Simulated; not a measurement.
The calculation used DFT PBE, scalar-relativistic, plane waves, PAW. Settings: cutoff 420 eV, Γ-centred meshes spaced at most about 0.3 Å⁻¹, and about 0.25 Å⁻¹ or finer for metals (2π included), Gaussian smearing. No spin polarisation in the final relaxations.

All energies are static (0 K, no zero-point motion). Lower structures may exist.

Question: Order these relaxed structures of In2SbAs by energy, lowest first, with the energy over the lowest of them.
A.

```
In Sb As
1.0
     2.26795    1.30940    7.41307
    -2.26795    1.30940    7.41307
     0.00000   -2.61880    7.41307
In Sb As
2 1 1
Direct
  0.00486 0.00486 0.00486
  0.49540 0.49540 0.49540
  0.62448 0.62448 0.62448
  0.12526 0.12526 0.12526
```

B.

```
In Sb As
1.0
     5.33430    0.00000    0.00000
    -2.66715    4.61964    0.00000
     0.00000    0.00000    5.92872
In Sb As
2 1 1
Direct
  0.33333 0.66667 0.50000
  0.00000 0.00000 0.00000
  0.00000 0.00000 0.50000
  0.66667 0.33333 0.50000
```

C.

```
In Sb As
1.0
    -2.99327    2.99327    3.09515
     2.99327   -2.99327    3.09515
     2.99327    2.99327   -3.09515
In Sb As
2 1 1
Direct
  0.33576 0.83576 0.50000
  0.83576 0.33576 0.50000
  0.27655 0.27655 0.00000
  0.84825 0.84825 0.00000
```

D.

```
In Sb As
1.0
     3.80168    0.00000    0.00000
     0.00000    4.95368    3.12216
     0.00000   -4.95368    3.12216
In Sb As
2 1 1
Direct
  0.50000 0.36426 0.72536
  0.50000 0.72536 0.36426
  0.50000 0.10455 0.10455
  0.00000 0.77118 0.77118
```

Answer: A (0 meV/atom), C (210 meV/atom), D (271 meV/atom), B (591 meV/atom). Forms: A Sb and As ordered on zinc blende sites, R3m; C I4mm; D Amm2; B P-6m2. Counting As or Sb atoms around In (for each partner element, those within 1.25 times its shortest distance or 1.15 times the sum of covalent radii, where it is the nearest in units of that sum or under 1.3; a plus sign parts groups by distance over the sum of covalent radii; a slash parts the counts of unlike sites): A has In 4; C has In 4; D has In 4+1; B has In 2/6.

These runs have no spin–orbit coupling, which can matter for Sb. The R3m cell at 33.0 Å³/atom was relaxed from a Materials Project cell. Cells relaxed within their symmetry can be saddle points. Some candidate types were left out of the draw beforehand, so a known form may be missing.

Cost: 4 of the runs behind this (PBE cell relaxation; inputs of 4 atoms) took 4.4 to 10 min of wall time each, on one thread of Intel Xeon at 2.7 GHz. Launch command: `dft run input.yaml --threads 1 --pin off --max-ram 2560MiB --backend cpu --events-out ev --progress --plain --runs-dir out`. The hosts were shared, and the program was a development build.
